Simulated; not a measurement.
**How the vibrations of AlCu$_{3}$ change with volume**

These are results of an electronic-structure code, DFT LDA, scalar-relativistic, plane waves, PAW, not measurements. Settings: 420 eV plane-wave cutoff, Γ-centred 12×12×12 mesh, Fermi-Dirac smearing of 0.15 eV. No spin polarisation. Phonons by linear response, acoustic sum rule imposed.

The cell, relaxed at this level:
```cif
data_structure
_symmetry_space_group_name_H-M 'Fm-3m'
_symmetry_Int_Tables_number 225
_cell_length_a 5.7000
_cell_length_b 5.7000
_cell_length_c 5.7000
_cell_angle_alpha 90.000
_cell_angle_beta 90.000
_cell_angle_gamma 90.000
_cell_volume 185.19
loop_
_atom_site_label
_atom_site_type_symbol
_atom_site_symmetry_multiplicity
_atom_site_Wyckoff_symbol
_atom_site_fract_x
_atom_site_fract_y
_atom_site_fract_z
_atom_site_occupancy
Al1 Al 4 a 0.00000 0.00000 0.00000 1
Cu1 Cu 4 b 0.50000 0.00000 0.00000 1
Cu2 Cu 8 c 0.25000 0.75000 0.75000 1
```

In a metal, frequencies depend on the k mesh and the smearing, soft modes most.

Cells at 0.98 and 1.02 times the equilibrium volume were relaxed in shape and atoms as far as symmetry leaves them free; γ = −d ln ν / d ln V, modes matched by rank.

Q: Give the optical frequencies at Γ (cm⁻¹) at the three volumes and the mode Grüneisen parameters.

A:
```json
{"0.98 V": "175", "V": "166", "1.02 V": "158", "γ": "2.58", "degeneracy": "3"}
{"0.98 V": "210", "V": "200", "1.02 V": "191", "γ": "2.45", "degeneracy": "3"}
{"0.98 V": "317", "V": "306", "1.02 V": "294", "γ": "1.89", "degeneracy": "3"}
```

Q: What pressures hold the two strained cells, and what bulk modulus follows?

A: 3.52 GPa at 0.98 V and -3.14 GPa at 1.02 V, so B = −dP/d ln V ≈ 167 GPa.

Wall times, where recorded: LDA single point (2 runs, 4 atoms), 4.4 to 6 s each on one thread; LDA cell relaxation (4 atoms), 7.7 s on 2 threads; LDA phonon run (3 runs), 61 to 86 s each on one thread. They ran on Intel Xeon 6975P-C (Granite Rapids) or Intel Xeon Platinum 8488C (Sapphire Rapids). This isn't a like-for-like benchmark. The hosts were shared, so the times are rough. The program was a development build.
